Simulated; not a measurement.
Runs of the program on Ge. It takes space group Fd-3m (No. 227, cubic). The conventional cell has a = 5.658 Å, b = 5.658 Å, c = 5.658 Å, α = 90.00°, β = 90.00°, γ = 90.00°. Ge (site symmetry -43m) is surrounded by 4 Ge at 2.45 Å.

| task | level | cell | k mesh | cutoff (eV) | smearing | gap on the mesh (eV) | pressure (GPa) | relaxed volume (Å³/atom) |
| --- | --- | --- | --- | --- | --- | --- | --- | --- |
| relaxation of cell and atoms | RPBE+D4 | relaxed | 8 × 8 × 8 | - | fermi-dirac 0.05 eV | - | 0.0 | (c) |
| relaxation of cell and atoms | revPBE+D4 | relaxed | 8 × 8 × 8 | - | fermi-dirac 0.05 eV | - | 0.0 | 22.93 |
| atomic charges | r2SCAN | as given | 8 × 8 × 8 | 316 | gaussian 0.05 eV | (b) | 0.7 | - |
| elastic constants | LDA | as given | 6 × 6 × 6 | 342 | fermi-dirac 0.05 eV | none | -1.1 | - |
| relaxation of cell and atoms | BLYP | relaxed | 8 × 8 × 8 | - | fermi-dirac 0.05 eV | - | 0.0 | 25.49 |
| band structure | BLYP | as given | 8 × 8 × 8 | 317 | fermi-dirac 0.05 eV | - | (a) | - |
| phonons | LDA | as given | 6 × 6 × 6 | 342 | fermi-dirac 0.05 eV | none | - | - |
| relaxation of cell and atoms | RPBE+D3(BJ) | relaxed | 8 × 8 × 8 | - | fermi-dirac 0.05 eV | 0.48 | 0.0 | 21.18 |
| relaxation of cell and atoms | RPBE | relaxed | 8 × 8 × 8 | - | fermi-dirac 0.05 eV | - | 0.0 | 24.59 |
| elastic constants | PBEsol | as given | 6 × 6 × 6 | 342 | fermi-dirac 0.05 eV | none | 0.7 | - |
| relaxation of cell and atoms | revPBE+D3(BJ) | relaxed | 8 × 8 × 8 | - | fermi-dirac 0.05 eV | - | 0.0 | 22.89 |

Alike in all rows: potentials or basis all-electron LAPW, scalar-relativistic; no spin polarisation; basis error allowed 0.001 eV/atom.

**Question.** Estimate the missing entries.

**Answer.** (a) 7.4; (b) 0.45; (c) 22.82.

Caveats: this crystal is a semiconductor, whose small gap the functional closes, so the metal is an error of the method (some runs); the k mesh is thin for a metal, which can move the energy by tens of meV per atom (some runs); a metal's response needs a denser mesh (some runs); elastic constants of metals need much finer meshes, so these are rough (some runs); the volume moved by +13 % from the deposited cell, more than functionals usually miss (some runs).

A k mesh can miss the band edges, and the runs leave out spin-orbit coupling on Ge.

A gap of «none» marks a metal or a gap under the smearing width.

Runs at the PBE level aren't shown here.

Time and hardware: 11 timed runs behind this took 15 to 80 s of wall time each (median 21 s), on one thread of various Arm Neoverse processors. For example: BLYP band structure, 15 s; RPBE+D4 cell relaxation, 19 s; revPBE+D3(BJ) cell relaxation, 21 s; RPBE+D3(BJ) cell relaxation, 23 s; RPBE cell relaxation, 29 s; LDA elastic-constant run, 80 s. Launch command: `dft run input.yaml --threads 1 --pin off --max-ram 3072MiB --backend cpu --events-out ev --progress --plain --runs-dir out`. Each time covers all that its run computed. The hosts were shared with other jobs. The program was a development build.
